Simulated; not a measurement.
# TiNi (Pm-3m): reference runs

Reference runs on TiNi: the cell as given and a disturbed copy.

Program: an electronic-structure code. These are calculated values, not measurements. Logs are shortened: lines on timing, memory, paths and dates and some standing lists are left out, and cuts for length are marked.

## (1) The crystal as given

The structure is cubic, space group Pm-3m (No. 221). Conventional cell: a = 2.988 Å, b = 2.988 Å, c = 2.988 Å, α = 90.00°, β = 90.00°, γ = 90.00°. Ni (site symmetry m-3m) is surrounded by 8 Ti at 2.59 Å. Around Ti (site symmetry m-3m) lie 8 Ni at 2.59 Å.

The cell comes from a database or a generator and needn't be the stable form of this composition.

## (2) Single point, PBE, collinear spin, ferromagnetic start

input.yaml reads:

```yaml
crystal:
  lattice:
    - [2.98806613, 0.0, 0.0]
    - [0.0, 2.98806613, 0.0]
    - [0.0, 0.0, 2.98806613]
  atoms:
    - { symbol: Ni, position: [0.0, 0.0, 0.0], spin: 1.0 }
    - { symbol: Ti, position: [0.5, 0.5, 0.5], spin: 1.0 }
hamiltonian:
  xc: pbe
  pseudopotentials: { kind: paw }
magnetization:
  spin_polarized: true
kpoints:
  mp_grid: { grid: [9, 9, 9] }
scf:
  occupations: { method: fermi_dirac, width: 0.05 }
output:
  forces: true
  stress: true
  eigenvalues: true
```

Potentials or basis: built-in PAW.

Started as:

```sh
$ dft run input.yaml --threads 1 --pin off --max-ram 2560MiB --backend cpu --events-out ev --progress --plain --runs-dir out
```

The log of the run:

```text
Warning: RAYON_NUM_THREADS=1 ignored (pool sized by the plan → 1); use --threads N
Engine: dft, aarch64-unknown-linux-gnu
Pseudopotentials: kind: paw
Pseudopotential: Ni, paw, valence charge 18, recommended cutoff 420 eV (normal), Ni.paw
Pseudopotential: Ti, paw, valence charge 12, recommended cutoff 420 eV (normal), Ti.paw
Functional definition: PBE
  parameter kappa = 0.804
  parameter beta = 0.06672455060314922
  exchange = pbe_x(kappa = kappa, mu = beta*pi^2/3)
  correlation = pbe_c(beta = beta)
Crystal: 2 atoms, lattice volume = 26.679 Å³
Basis set: ecut = 420 eV, 485 PW (Γ), exchange–correlation on 40×40×40 points (8 copies of the dense FFT grid, shifted against one another)
Bands: 20, of which v1, the nominal top of the filled ones, is band 15 counted from 1 (14 counted from 0)
Symmetry: 48 space group operations
Space group: Pm-3m (ITA 221), of the structure as read, at distance tolerance 3.0e-5 Å
Magnetic group: BNS 221.92 (UNI 1594), of the structure as read, at distance tolerance 3.0e-5 Å
k-points: 35 of 729
Non-local potential: Ni, projectors of the file, l = 0: 3, l = 1: 2, l = 2: 3, l = 3: 1
Non-local potential: Ti, projectors of the file, l = 0: 3, l = 1: 2, l = 2: 3, l = 3: 1
PAW form: soft (Blöchl's): semilocal exchange-correlation on the pseudo side does not see the compensation charge
PAW one-centre angular grid: Ni, 590 points (default); XC on 64 Gauss nodes
PAW one-centre angular grid: Ti, 590 points (default); XC on 64 Gauss nodes
Initial density: superposition of atomic densities (chi_scale 0.1, normalization cell)
Starting moments: Σ|m| = 2 μB on 2 of 2 sites
Initial wavefunctions: pseudopotential atomic-orbital guess
Functional: x = pbe(κ = 0.804, μ = 0.2195149727645171), c = pbe(β = 0.06672455060314922)
SCF iter   1: F=—  HF=-8339.902195 eV  |F-HF|=—  |Δ(HF+E_count)|=         —  Δρ=1.02e-1 (↑1.02e-1 ↓4.94e-2)  dr2=1.39e0  dr2_m=1.25e0  M=0.471 μB ∫|m|=0.476 μB  β_m=0.30  ethr=3.10e-3  ⟨swp⟩=3.4  Hψ=5242  notcnv=0
Mixer restart at iter 1: flushing history
preconditioner: auto → none  [metal: Δε(μ)=0.069 eV  Ē_g=5.187 eV  σ=0.050 eV  W_gap=0.33  n_scr=6 (ndim 8)  ℏωp=26.9 eV  f_vac=0.000  D(μ)=1.44/eV (n_scr^D=18)  sad-step TF]
SCF iter   2: F=—  HF=-8339.477123 eV  |F-HF|=—  |Δ(HF+E_count)|=   4.25e-1  Δρ=6.09e-2 (↑6.01e-2 ↓6.09e-2)  dr2=9.32e-1  dr2_m=7.45e-1  M=0.429 μB ∫|m|=0.432 μB  β_m=0.62  ethr=3.10e-3  ⟨swp⟩=2.0  Hψ=2272  notcnv=0
SCF iter   3: F=—  HF=-8340.549589 eV  |F-HF|=—  |Δ(HF+E_count)|=    1.07e0  Δρ=8.92e-2 (↑8.92e-2 ↓5.72e-2)  dr2=4.50e0  dr2_m=1.13e-1  M=0.375 μB ∫|m|=0.379 μB  β_m=0.39  ethr=3.10e-3  ⟨swp⟩=3.9  Hψ=3360  notcnv=0  recentre
SCF iter   4: F=—  HF=-8339.981633 eV  |F-HF|=—  |Δ(HF+E_count)|=   5.68e-1  Δρ=1.93e-2 (↑1.93e-2 ↓1.93e-2)  dr2=3.50e-2  dr2_m=8.59e-2  M=0.317 μB ∫|m|=0.318 μB  β_m=0.49  ethr=3.10e-3  ⟨swp⟩=3.0  Hψ=3061  notcnv=0
SCF iter   5: F=—  HF=-8340.103927 eV  |F-HF|=—  |Δ(HF+E_count)|=   1.22e-1  Δρ=6.46e-3 (↑1.96e-3 ↓6.46e-3)  dr2=4.92e-3  dr2_m=3.86e-3  M=0.187 μB ∫|m|=0.188 μB  β_m=0.72  ethr=1.17e-4  ⟨swp⟩=2.2  Hψ=2639  notcnv=0
SCF iter   6: F=—  HF=-8340.102046 eV  |F-HF|=—  |Δ(HF+E_count)|=   1.88e-3  Δρ=3.35e-3 (↑3.35e-3 ↓2.74e-3)  dr2=5.96e-3  dr2_m=1.32e-4  M=0.094 μB ∫|m|=0.094 μB  β_m=0.74  ethr=1.64e-5  ⟨swp⟩=2.0  Hψ=2597  notcnv=0
SCF iter   7: F=—  HF=-8340.104340 eV  |F-HF|=—  |Δ(HF+E_count)|=   2.29e-3  Δρ=2.26e-3 (↑2.26e-3 ↓1.42e-3)  dr2=2.26e-3  dr2_m=1.70e-4  M=0.081 μB ∫|m|=0.081 μB  β_m=0.87  ethr=1.64e-5  ⟨swp⟩=2.0  Hψ=2125  notcnv=0
SCF iter   8: F=—  HF=-8340.104832 eV  |F-HF|=—  |Δ(HF+E_count)|=   4.92e-4  Δρ=1.15e-3 (↑1.15e-3 ↓6.25e-4)  dr2=2.96e-4  dr2_m=1.27e-4  M=0.055 μB ∫|m|=0.055 μB  β_m=0.94  ethr=7.55e-6  ⟨swp⟩=2.1  Hψ=1700  notcnv=0
SCF iter   9: F=—  HF=-8340.104896 eV  |F-HF|=—  |Δ(HF+E_count)|=   6.42e-5  Δρ=3.08e-4 (↑3.08e-4 ↓1.94e-4)  dr2=7.70e-6  dr2_m=1.39e-5  M=0.018 μB ∫|m|=0.018 μB  β_m=0.97  ethr=9.87e-7  ⟨swp⟩=2.0  Hψ=1890  notcnv=0
SCF iter  10: F=—  HF=-8340.104905 eV  |F-HF|=—  |Δ(HF+E_count)|=   8.85e-6  Δρ=7.07e-5 (↑6.98e-5 ↓7.07e-5)  dr2=3.76e-6  dr2_m=1.76e-8  M=0.001 μB ∫|m|=0.001 μB  β_m=0.98  ethr=2.57e-8  ⟨swp⟩=2.2  Hψ=2360  notcnv=0
SCF iter  11: F=—  HF=-8340.104905 eV  |F-HF|=—  |Δ(HF+E_count)|=   2.15e-7  Δρ=1.70e-5 (↑1.12e-5 ↓1.70e-5)  dr2=1.37e-7  dr2_m=1.15e-8  M=0.001 μB ∫|m|=0.001 μB  β_m=0.98  ethr=1.25e-8  ⟨swp⟩=2.0  Hψ=1730  notcnv=0
SCF iter  12: F=—  HF=-8340.104905 eV  |F-HF|=—  |Δ(HF+E_count)|=  3.64e-10  Δρ=8.53e-6 (↑8.53e-6 ↓4.01e-6)  dr2=2.47e-8  dr2_m=1.92e-9  M=0.000 μB ∫|m|=0.000 μB  β_m=0.87  ethr=4.56e-10  ⟨swp⟩=2.0  Hψ=1922  notcnv=0
SCF iter  13: F=—  HF=-8340.104905 eV  |F-HF|=—  |Δ(HF+E_count)|=   1.92e-9  Δρ=1.08e-6 (↑9.42e-7 ↓1.08e-6)  dr2=2.48e-10  dr2_m=1.93e-10  M=0.000 μB ∫|m|=0.000 μB  β_m=0.93  ethr=8.22e-11  ⟨swp⟩=2.0  Hψ=1811  notcnv=0
SCF iter  14: F=-8340.104905 eV  HF=-8340.104905 eV  |F-HF|=5.64e-11  |Δ(HF+E_count)|=  9.64e-11  Δρ=2.35e-7 (↑2.06e-7 ↓2.35e-7)  dr2=6.46e-11  dr2_m=8.50e-13  M=-0.000 μB ∫|m|=0.000 μB  ethr=1.00e-12  ⟨swp⟩=1.1  Hψ=3948  notcnv=0
SCF 1 converged in 14 iterations: F = -8340.104905 eV  dr2 = 6.46e-11
WARN: the starting moments were not kept: the SCF closed with an absolute magnetisation of 2.3e-6 μB, where they sum to 2 μB in size (2 sites). That is at most 0.1 of that sum. Measured as dr2_m measures the in/out step, that magnetisation stands 1.3e-12 eV from none, at or under the dr2_threshold of 1.0e-7 eV: it is no larger than a step whose dr2_m would equal this threshold. The system may hold no moment; this SCF shows only that its start led to no more than that. To try another start: raise the starting moments (crystal.atoms[].spin, magnetization.per_species, magnetization.initial_magnetization, or on a non-collinear deck that types none of these the spinor_matrix: blocks that start its atoms; where the total moment is fixed, keep their sum and leave initial_magnetization as it is; typed ones take the place of any that the run laid by itself, positive ones on a crystal's lanthanoids without a Hubbard term where scf.initial_density.shell_occupations: [] is typed) or, if the notice of its spin-set hold's release reads "site moments contracting" or "site moments show no strong build", lengthen the hold (scf.mixing.spin_hold: { on: { confirm: 4 } }). Each may lead to a state that holds a moment. A second SCF, from the converged charge density, with the starting moments and any scf.initial_density.shell_occupations laid on it anew, would have followed, and was not run: the deck does not ask for one (magnetization.retry_lost_moments is false, the default). To let it run, set magnetization.retry_lost_moments: true and run the deck again, where that key's refused combinations let it; where memory then withholds it, that run's warning says so.
SCF converged after 14 iterations
Magnetization: -0.0000 μB (15.0000 up, 15.0000 down)
Absolute magnetization: 0.0000 μB (∫|ρ↑−ρ↓|, with the PAW one-centre terms)
Spin contamination: 0.0000 ħ² per cell (⟨S²⟩ above its minimum at these occupations)
Per-site moments (μB) at R_I (Å): [(3.4045744218300663e-8, 1.0674432354167402), (-1.2937709903951176e-6, 1.0674432354167402)]
Free energy (F): -8340.104905 eV
Harris-Foulkes:  -8340.104905 eV  (|F-HF|=5.64e-11)
Internal energy: -8340.075638 eV  (E = F + TS)
E sigma→0 (E₀):  -8340.090271 eV
Entropy (-TS):   -0.029267 eV (-14.633 meV/atom)
Fermi energy:    16.513528 eV
--- Per-component energies (eV) ---
  E_band       = -445.987421
  E_kinetic    = 556.604938
  E_local      = -4571.059721  (includes V_loc(G=0)·N_el)
  E_nonlocal   = 640.767977
  E_hartree    = 1927.286577
  E_xc         = -183.463834
  E_vxc        = -232.886533  (∫ρ·V_xc dr)
  E_paw        = -2675.963318  (= ΣΔE_a)
  E_vpaw       = -693.987858  (= ΣTr[D̂ρ^β])
  E_aug_tail   = 0.000623  (compensation charges beyond the density's cutoff)
  E_ewald      = -4034.248881
  E_smearing   = -0.029267  (= −TS)
  E_closure    = 0.000000  (closes the sum)
  Σ components = -8340.104905   (vs F -8340.104905, Δ=0.00e0)
--- Forces (eV/Å), atoms counted from 1 ---
  atom   1  Ni    -0.00000000     0.00000000    -0.00000000
  atom   2  Ti     0.00000000    -0.00000000     0.00000000
  max |Σ_I F_I| component: 3.10e-29 eV/Å
--- Stress (GPa, compression-positive) ---
        3.801453       0.000000       0.000000
        0.000000       3.801453       0.000000
        0.000000       0.000000       3.801453
  P = ⅓ Tr σ = 3.8015 GPa (38.015 kbar)
--- Band table (eV; the first three rows and the last of 70) ---
  k-point 0 ↑: bands = ["-87.0590", "-47.4442", "-47.4442", "-47.4442", "-40.6220", "-16.7335", "-16.7335", "-16.7335", "8.6362", "12.5826", "12.5826", "14.4981", "14.4981", "14.4981", "16.9565", "16.9565", "19.1084", "19.1084", "19.1084", "25.1587"]
  k-point 1 ↑: bands = ["-87.0589", "-47.4460", "-47.4440", "-47.4440", "-40.6181", "-16.7692", "-16.7309", "-16.7309", "8.8775", "12.6798", "12.6801", "14.4815", "14.4815", "14.5314", "16.8550", "16.9927", "18.7984", "18.7984", "19.0686", "24.0622"]
  k-point 2 ↑: bands = ["-87.0586", "-47.4506", "-47.4437", "-47.4437", "-40.6082", "-16.8586", "-16.7242", "-16.7242", "9.5715", "12.9070", "12.9544", "14.4437", "14.4437", "14.6187", "16.5685", "16.9974", "18.1455", "18.1455", "18.9647", "22.1464"]
  k-point 34 ↓: bands = ["-87.0567", "-47.4553", "-47.4553", "-47.4553", "-40.5348", "-16.9502", "-16.9499", "-16.9499", "13.5570", "13.6542", "13.6542", "14.2474", "14.2829", "14.2829", "15.3772", "15.3772", "19.4777", "19.4777", "22.8005", "23.2910"]
```

Wall time 4.4 s (1 thread of Arm Neoverse V1, shared host); peak memory 0.33 GiB.

What came out:

| Item | Value |
| --- | --- |
| Free energy | -8340.1049 eV |
| Pressure | 3.8 GPa |
| Band gap on the k mesh | none (metal or under the smearing width) |
| Net moment | 0.00 μB per cell |
| Absolute moment | 0.00 μB per cell |

Levels at points of the mesh, in eV from the Fermi level:
Spin up:
```tsv
k point	band 11	band 12	band 13	band 14	band 15	band 16	band 17	band 18	band 19	band 20
(0.00, 0.00, 0.00)	-3.93	-2.02	-2.02	-2.02	0.44	0.44	2.59	2.59	2.59	8.65
```
Spin down:
```tsv
k point	band 12	band 13	band 14	band 15	band 16	band 17	band 18	band 19
(0.00, 0.00, 0.00)	-2.02	-2.02	-2.02	0.44	0.44	2.59	2.59	2.59
```

Caveat: the starting moments weren't kept.

## (3) Single point, PBE, collinear spin, ferromagnetic start (atoms moved at random, drawn with an rms of 0.05 Å)

input.yaml: that of step 2 with these lines changed.

```diff
@@ -6,4 +6,4 @@
   atoms:
-    - { symbol: Ni, position: [0.0, 0.0, 0.0], spin: 1.0 }
-    - { symbol: Ti, position: [0.5, 0.5, 0.5], spin: 1.0 }
+    - { symbol: Ni, position: [-0.018865, 0.00126, -0.013362], spin: 1.0 }
+    - { symbol: Ti, position: [0.501871, 0.495151, 0.509553], spin: 1.0 }
 hamiltonian:
```

Potentials or basis: built-in PAW.

Started as:

```sh
$ dft run input.yaml --threads 1 --pin off --max-ram 2560MiB --backend cpu --events-out ev --progress --plain --runs-dir out
```

The log of the run:

```text
Warning: RAYON_NUM_THREADS=1 ignored (pool sized by the plan → 1); use --threads N
[... 9 set-up lines as earlier in the session ...]
Crystal: 2 atoms, lattice volume = 26.679 Å³
Basis set: ecut = 420 eV, 485 PW (Γ), exchange–correlation on 40×40×40 points (8 copies of the dense FFT grid, shifted against one another)
Bands: 20, of which v1, the nominal top of the filled ones, is band 15 counted from 1 (14 counted from 0)
Symmetry: 1 space group operations
Space group: P1 (ITA 1), of the structure as read, at distance tolerance 3.0e-5 Å
Magnetic group: BNS 1.1 (UNI 1), of the structure as read, at distance tolerance 3.0e-5 Å
k-points: 365 of 729 (time reversal used)
[... 6 set-up lines as earlier in the session ...]
Starting moments: Σ|m| = 2 μB on 2 of 2 sites
[... 2 set-up lines as earlier in the session ...]
[... 29 lines left out ...]
Entropy (-TS):   -0.029716 eV (-14.858 meV/atom)
Fermi energy:    16.511796 eV
--- Per-component energies (eV) ---
  E_band       = -446.041471
  E_kinetic    = 556.760464
  E_local      = -4575.475984  (includes V_loc(G=0)·N_el)
  E_nonlocal   = 640.826504
  E_hartree    = 1929.424244
  E_xc         = -183.491171
  E_vxc        = -232.923612  (∫ρ·V_xc dr)
  E_paw        = -2676.017141  (= ΣΔE_a)
  E_vpaw       = -694.080275  (= ΣTr[D̂ρ^β])
  E_aug_tail   = 0.000654  (compensation charges beyond the density's cutoff)
  E_ewald      = -4032.083284
  E_smearing   = -0.029716  (= −TS)
  E_closure    = 0.000000  (closes the sum)
  Σ components = -8340.085430   (vs F -8340.085430, Δ=0.00e0)
--- Forces (eV/Å), atoms counted from 1 ---
  atom   1  Ni     0.27287795    -0.08105533     0.30092843
  atom   2  Ti    -0.27288146     0.08105690    -0.30093260
  max |Σ_I F_I| component: 4.17e-6 eV/Å
--- Stress (GPa, compression-positive) ---
        4.210772      -0.031037       0.119065
       -0.031037       4.369494      -0.034475
        0.119065      -0.034475       4.171293
  P = ⅓ Tr σ = 4.2505 GPa (42.505 kbar)
--- Band table (eV; the first three rows and the last of 730) ---
  k-point 0 ↑: bands = ["-87.0649", "-47.4557", "-47.4518", "-47.4439", "-40.6120", "-16.7269", "-16.7253", "-16.7228", "8.6404", "12.5701", "12.5880", "14.4730", "14.5015", "14.5018", "16.9302", "16.9558", "19.1007", "19.1012", "19.1223", "25.1686"]
  k-point 1 ↑: bands = ["-87.0648", "-47.4560", "-47.4523", "-47.4448", "-40.6081", "-16.7602", "-16.7233", "-16.7218", "8.8817", "12.6659", "12.6845", "14.4671", "14.4847", "14.5223", "16.8494", "16.9719", "18.8006", "18.8025", "19.0749", "24.0990"]
  k-point 2 ↑: bands = ["-87.0646", "-47.4576", "-47.4532", "-47.4461", "-40.5982", "-16.8497", "-16.7167", "-16.7152", "9.5755", "12.9077", "12.9368", "14.4311", "14.4443", "14.6026", "16.5680", "16.9766", "18.1535", "18.1657", "18.9765", "22.1742"]
  k-point 364 ↓: bands = ["-87.0639", "-47.4651", "-47.4547", "-47.4469", "-40.5731", "-17.0046", "-16.7336", "-16.7320", "12.0121", "12.9962", "13.6323", "14.1334", "14.4011", "14.5211", "15.8871", "16.3421", "17.0842", "17.9385", "18.7699", "20.4383"]
```

It took 66 s on 1 thread of Arm Neoverse V1, shared host; peak memory 0.67 GiB.

Results:

```
Free energy            : -8340.0854 eV
Pressure               : 4.3 GPa
Largest force          : 0.414 eV/Å
Band gap on the k mesh : none (metal or under the smearing width)
Net moment             : 0.00 μB per cell
Absolute moment        : 0.00 μB per cell
```

Forces in eV/Å, atoms in the order of the input:
```
Ni   0.273 -0.081  0.301
Ti  -0.273  0.081 -0.301
```

Levels at points of the mesh, in eV from the Fermi level:
Spin up:
```tsv
k point	band 11	band 12	band 13	band 14	band 15	band 16	band 17	band 18	band 19	band 20
(0.00, 0.00, 0.00)	-3.92	-2.04	-2.01	-2.01	0.42	0.44	2.59	2.59	2.61	8.66
```
Spin down:
```csv
k point,band 13,band 14,band 15,band 16,band 17,band 18
"(0.00, 0.00, 0.00)",-2.01,-2.01,0.42,0.44,2.59,2.59
```

Caveat: the starting moments weren't kept.
